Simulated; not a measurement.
# Structure search for Sr2HfO4

Theory: DFT PBE, scalar-relativistic, plane waves, PAW. Settings: cutoff 420 eV, Γ-centred meshes spaced at most about 0.3 Å⁻¹, and about 0.25 Å⁻¹ or finer for metals (2π included), Gaussian smearing. No spin polarisation.

Energies over the elements count from the elements' standard structures at the same level (O₂ as a molecule), with no fitted energy shifts.

These are static total energies at zero pressure. Larger cells and other orderings weren't all tried, so the list isn't exhaustive. Spin–orbit coupling, which can matter for Hf, is left out. Kohn–Sham gaps at this level usually fall short of measured ones.

Invented guesses and database cells were relaxed alike, and ends that match in structure were merged. ΔE counts from the first row. Coordination counts O atoms around Hf and Sr (those within 1.25 times the shortest such distance or 1.15 times the sum of covalent radii, 1.27 where that leaves under three; a plus sign parts nearer from farther groups; the shortest distance is added where it exceeds 1.18 times the sum of covalent radii; a slash parts the counts of unlike sites). The ends were matched against large subsets of the Crystallography Open Database and the Materials Project, so a missing match doesn't prove that a structure is unreported.

```
#              reached from  type and space group  atoms  Å³/atom             coordination  ΔE (meV/atom)  gap on mesh (eV)       in databases
1  a Materials Project cell      I4/mmm (No. 139)      7     15.6             Sr 1+8, Hf 6              0              3.69  Materials Project
2               random cell       I-4m2 (No. 119)      7     19.5             Sr 4/8, Hf 4            880              0.00           no match
3               random cell      P6/mmm (No. 191)      7     26.7               Sr 1, Hf 6           2041              0.00           no match
4               random cell         Cmmm (No. 65)      7     23.2  Sr 4, Hf 8+8 from 3.6 Å           2667              0.00           no match
```

The lowest: Space group I4/mmm (No. 139), tetragonal, a = 4.127 Å, c = 12.808 Å. Around Sr lie 1 O at 2.40 Å, 8 O at 2.80–2.93 Å and 4 Hf at 3.48 Å; around Hf lie 6 O at 2.06–2.11 Å and 8 Sr at 3.48 Å; around O on a site of symmetry mmm lie 2 Hf at 2.06 Å and 4 Sr at 2.80 Å; O on a site of symmetry 4mm has 1 Hf at 2.11 Å, 1 Sr at 2.40 Å and 4 Sr at 2.93 Å. Its energy over the elements is −3.133 eV/atom. A negative formation energy is needed for stability but isn't enough: competing phases decide. Materials Project cells can be hypothetical, and an observed structure of this formula, if there is one, may be missing.

```cif
data_structure
_symmetry_space_group_name_H-M 'I4/mmm'
_symmetry_Int_Tables_number 139
_cell_length_a 4.1266
_cell_length_b 4.1266
_cell_length_c 12.8079
_cell_angle_alpha 90.000
_cell_angle_beta 90.000
_cell_angle_gamma 90.000
_cell_volume 218.10
loop_
_atom_site_label
_atom_site_type_symbol
_atom_site_symmetry_multiplicity
_atom_site_Wyckoff_symbol
_atom_site_fract_x
_atom_site_fract_y
_atom_site_fract_z
_atom_site_occupancy
Sr1 Sr 4 e 0.50000 0.50000 0.14773 1
Hf1 Hf 2 a 0.00000 0.00000 0.00000 1
O1 O 4 c 0.00000 0.50000 0.00000 1
O2 O 4 e 0.50000 0.50000 0.33529 1
```

The second: Space group I-4m2 (No. 119), tetragonal, a = 6.256 Å, c = 6.982 Å. Sr on its first site has 8 O at 2.82 Å, 4 Hf at 3.58 Å and 4 Sr at 3.58 Å; Sr on its second site is surrounded by 4 O at 2.41 Å, 2 Hf at 3.49 Å and 4 Sr at 3.58 Å; around Hf lie 4 O at 2.02 Å and 6 Sr at 3.49–3.58 Å; O has 1 Hf at 2.02 Å, 1 Sr at 2.41 Å and 2 Sr at 2.82 Å. Counting O atoms around Hf and Sr, the first has Sr 1+8, Hf 6 and the second has Sr 4/8, Hf 4. Cells relaxed within their symmetry can be saddle points.

```cif
data_structure
_symmetry_space_group_name_H-M 'I-4m2'
_symmetry_Int_Tables_number 119
_cell_length_a 6.2562
_cell_length_b 6.2562
_cell_length_c 6.9823
_cell_angle_alpha 90.000
_cell_angle_beta 90.000
_cell_angle_gamma 90.000
_cell_volume 273.29
loop_
_atom_site_label
_atom_site_type_symbol
_atom_site_symmetry_multiplicity
_atom_site_Wyckoff_symbol
_atom_site_fract_x
_atom_site_fract_y
_atom_site_fract_z
_atom_site_occupancy
Sr1 Sr 2 d 0.50000 0.00000 0.25000 1
Sr2 Sr 2 a 0.00000 0.00000 0.00000 1
Hf1 Hf 2 b 0.00000 0.00000 0.50000 1
O1 O 8 g 0.22790 0.22790 0.50000 1
```

Some structure types and database cells were kept out of the candidates from the start, so a known form may be missing.
